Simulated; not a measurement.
Crystal: MnAu2.

```
Au Mn
1.0
    -1.68150    1.68150    4.29600
     1.68150   -1.68150    4.29600
     1.68150    1.68150   -4.29600
Au Mn
2 1
Direct
  0.65000 0.65000 0.00000
  0.35000 0.35000 0.00000
  0.00000 0.00000 0.00000
```

Base run:

| Item | Value |
| --- | --- |
| Program | unnamed code |
| Functional | PBEsol |
| Potentials or basis | built-in PAW |
| Cutoff | 420 eV (not typed: the program's choice for these potentials) |
| k mesh | 11 × 11 × 11 |
| Occupations | fermi-dirac, width 0.05 eV |
| Spin | no spin polarisation |

Its results: band gap on the k mesh none (metal or under the smearing width); pressure -10.0 GPa; largest force 1.688 eV/Å.

Q: The run is repeated on the same cell with these changes: spin from no spin polarisation to collinear spin, random start. What comes out?

A: Band gap on the k mesh none (metal or under the smearing width); pressure 1.2 GPa; net moment -4.00 μB per cell; site moments Au -0.08; Mn -3.79 μB; largest force 1.984 eV/Å.

Caveats: the PAW data sets come from PBE, with cores solved anew for the run's functional, which leaves a small shift of forces and pressure; forces of over 1 eV/Å show positions far from the minimum, so gaps and moduli don't describe the material at rest.

Timing: of two timed runs behind this (PBEsol single point; inputs of 3 atoms), the shorter needed 4.9 s of wall time and the longer 17 s, on 2 threads of Arm Neoverse V1. Launch command: `dft run input.yaml --threads 2 --pin off --max-ram 5632MiB --backend cpu --events-out ev --progress --plain --runs-dir out`. The hosts were shared, and the program was a development build.
